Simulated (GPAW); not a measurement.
InAs: equation of state with optB88-vdW

InAs:

```
CELL_PARAMETERS angstrom
0.00000 3.01800 3.01800
3.01800 0.00000 3.01800
3.01800 3.01800 0.00000
ATOMIC_POSITIONS crystal
In 0.00000 0.00000 0.00000
As 0.25000 0.25000 0.25000
```

| Property | Result |
| --- | --- |
| Program | GPAW 26.7.0 |
| Task | equation of state |
| Functional | optB88-vdW |
| Potentials or basis | GPAW PAW data sets (gpaw-data 1.2.1) |
| Cutoff | 600 eV |
| Basis | pw |
| k mesh | 6 × 6 × 6 |
| Occupations | fermi-dirac, width 0.05 eV |
| Spin | no spin polarisation |
| Maxiter | 150 |
| older calculator (legacy_gpaw) | yes |
| Eos scales | [0.94, 0.96, 0.98, 1.0, 1.02, 1.04, 1.06] |

```yaml
Equilibrium_volume: "29.66 Å³/atom (rough: see the caveat)"
Bulk_modulus: 50 GPa (rough)
```

Energy against volume, from the lowest point:
```tsv
volume (Å³/atom)	energy (meV/atom)
25.840	97.22
26.389	68.15
26.939	44.95
27.489	26.92
28.039	13.84
28.588	5.08
29.138	0.00
```

Wall time 47 s on 1 thread of Intel(R) Xeon(R) Platinum 8488C (Sapphire Rapids), with other jobs on the host, peak memory 0.21 GiB.

Caveat: the minimum lies near or beyond the end of the volumes run; the PAW data sets were made with another functional, which shifts forces and pressure a little.
